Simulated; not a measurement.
Stiffness of YTe from strained cells

```xyz
2
Lattice="0.0000 3.0475 3.0475 3.0475 0.0000 3.0475 3.0475 3.0475 0.0000" Properties=species:S:1:pos:R:3 pbc="T T T"
Y     0.0000    0.0000    0.0000
Te    3.0475    3.0475    3.0475
```

Atom numbers follow the list: Y1, Te2.

The cell is COD entry 9008769, as deposited and not checked against the literature; nothing was relaxed.

Spin polarisation is left out, and whether a magnetic state lies lower isn't shown here.

No spin–orbit coupling, which matters for the heavy atoms here.

Theory: DFT, PBE, all-electron LAPW, scalar-relativistic.

Numerical set-up: a Γ-centred 12×12×12 k mesh, Fermi–Dirac smearing of 0.05 eV, basis error target 0.5 meV/atom, no spin polarisation.

The unstrained cell is at 2.42 GPa. Large strains and very small stresses are left out. Each strain is applied once, with fractional coordinates held (clamped ions), and σ below is the change of stress, positive in tension. One finite strain gives stress–strain coefficients at this pressure with an error of the order of the strain times third-order constants, a few per cent for each per cent of strain. In a metal the k mesh adds noise of tens of per cent to soft shears.

**Question.** Estimate the stiffness probed by this change, and the stress that it gives: z strained by +1.5 % at fixed volume.

**Answer.** σzz − σxx = 3.71 GPa and εzz − εxx = 0.0224, so C11 − C12 = (σzz − σxx)/(εzz − εxx) = 166 GPa.

**Question.** Scaling the volume by 0.9700 and 1.0300 gives 4.76 GPa and 0.41 GPa. Combine this with the best C11 − C12 to estimate C11 and C12.

**Answer.** B = −ΔP/Δln V = 72.6 GPa = (C11 + 2 C12)/3; with C11 − C12 = 165.5 GPa, C11 = B + (2/3)(C11 − C12) = 183 GPa and C12 = B − (C11 − C12)/3 = 17 GPa.

Cost: 4 timed runs behind this (inputs of 2 atoms) needed 27 to 49 s of wall time each, on one thread of Arm Neoverse V1 (where recorded). Launch command: `dft run input.yaml --threads 1 --pin off --max-ram 2048MiB --backend cpu --events-out ev --progress --plain --runs-dir out`. Some hosts were shared with other jobs. The program was a development build.
